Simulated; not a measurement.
What moves the field gradients of Na2CO3?

Cell of run 1: an entry of the Crystallography Open Database (COD), taken as it stands.

Space group C2/m (No. 12); a = 8.9200, b = 5.2450, c = 6.0500 Å, β = 101.35°.

| site | Wyckoff | site symmetry | x | y | z |
| --- | --- | --- | --- | --- | --- |
| Na1 | 2a | 2/m | 0.0000 | 0.0000 | 0.0000 |
| Na2 | 2c | 2/m | 0.0000 | 0.0000 | 0.5000 |
| Na3 | 4i | m | 0.6705 | 0.0000 | 0.7480 |
| C | 4i | m | 0.6645 | 0.0000 | 0.2491 |
| O7 | 8j | 1 | 0.6016 | 0.7938 | 0.2853 |
| O11 | 4i | m | 0.7899 | 0.0000 | 0.1776 |

One atom of each set is listed; the run and its k-mesh use a cell of 12 atoms with edges of 5.17, 5.17, 6.05 Å.

Relaxed positions (PBE, cell held):

Na1 (0.0000, 0.0000, 0.0000)
Na2 (0.0000, 0.0000, 0.5000)
Na3 (0.6705, 0.0000, 0.7456)
C (0.6651, 0.0000, 0.2495)
O7 (0.6019, 0.7867, 0.2884)
O11 (0.7909, 0.0000, 0.1731)

All runs are DFT with the program (plane waves and PAW, scalar-relativistic unless spin–orbit coupling is named, Γ-centred meshes, Fermi–Dirac smearing where given) in this cell.

Run 1: PBE, atoms as given; 420 eV, 5×5×4 k-points, smearing 0.02 eV.
Run 2: PBE, atoms relaxed; 420 eV, 5×5×4 k-points, smearing 0.02 eV.
Run 3: r2SCAN, at the relaxed atoms; 500 eV, 5×5×4 k-points, smearing 0.02 eV.
Run 4: PBE, gradients read without the response of the cores, at the relaxed atoms; 420 eV, 5×5×4 k-points, smearing 0.02 eV.

```tsv
run	Na1 V_zz (η)	Na2 V_zz (η)	C V_zz (η)	O7 V_zz (η)	O11 V_zz (η)
1	-0.37 (0.39)	0.58 (0.07)	2.79 (0.07)	-11.39 (0.88)	-11.76 (0.93)
2	?	?	?	?	?
3	-0.44 (0.06)	0.87 (0.07)	3.13 (0.00)	-12.13 (0.99)	-12.52 (0.96)
4	-0.43 (0.03)	0.85 (0.09)	2.67 (0.00)	12.03 (1.00)	-12.45 (0.96)
```

V_zz in 10²¹ V/m²; 5 of the 6 sets of like atoms are followed.

(1) Estimate the row of run 2.

## Answers

(1) Na1: -0.43 (0.01); Na2: 0.85 (0.08); C: 2.65 (0.00); O7: -11.71 (0.99); O11: -12.14 (0.95). It lies nearest to run 4, from whose tensors on these sites it differs by 0.36 at most (largest principal value of the difference, on O11). Taken one at a time, the positions of the atoms (as given or relaxed) move the tensors on these sites by up to 1.16 (largest principal value of the change, on O7), the functional (r2SCAN with its higher cutoff) by 0.49 (C), the response of the cores by 0.36 (O11). On some sites the largest principal value moves to another axis from run to run, and the sign of V_zz can flip with it. On O7 η is near 1, so the change of sign is little more than a relabelling of axes.

In runs 1, 3 the atoms aren't at the calculated equilibrium (largest force 2.8, 0.45 eV/Å). The cell isn't the equilibrium one in run 1 (calculated pressure 8 GPa, with larger principal stresses), and the entry's cell may itself be off.

Time and hardware: 4 timed runs behind this (inputs of 12 atoms) took 9.4 to 42 s of wall time each, on one thread of Intel Xeon 6975P-C (Granite Rapids). Launch command: `dft run input.yaml --threads 1 --pin off --max-ram 2560MiB --backend cpu --events-out ev --progress --plain --runs-dir out`. The hosts were shared, so the times are rough. The program was a development build.
